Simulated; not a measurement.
Input of a run:

File input.yaml:

```yaml
crystal:
  lattice:
    - [0.0, 2.995, 2.995]
    - [2.995, 0.0, 2.995]
    - [2.995, 2.995, 0.0]
  atoms:
    - { symbol: Bi, position: [0.0, 0.0, 0.0] }
    - { symbol: Se, position: [0.5, 0.5, 0.5] }
hamiltonian:
  xc: pbe
  pseudopotentials: { kind: paw }
kpoints:
  mp_grid: { grid: [8, 8, 8] }
scf:
  occupations: { method: gaussian, width: 0.028 }
output:
  forces: true
  stress: true
  eigenvalues: true
  write_density: true
  write_potential: true
  elf: true
  volumetric_format: npy
```

Potentials or basis: built-in PAW.

Command:

```sh
$ dft run input.yaml --threads 2 --pin off --max-ram 5632MiB --backend cpu --events-out ev --progress --plain --runs-dir out
```

Question: Predict the band gap on the k mesh.

Answer: None (metal or under the smearing width).

Question: Estimate the pressure.

Answer: 5.9 GPa.

Caveat: spin-orbit coupling is left out, which moves the levels of the heavy elements.

Run time: the PBE single point behind this (2 atoms in its input) took 0.8 s (wall time) on 2 threads of Intel Xeon 6975P-C (Granite Rapids), with a peak memory of 0.37 GiB. The host was shared, so the time is rough. The program was a development build.
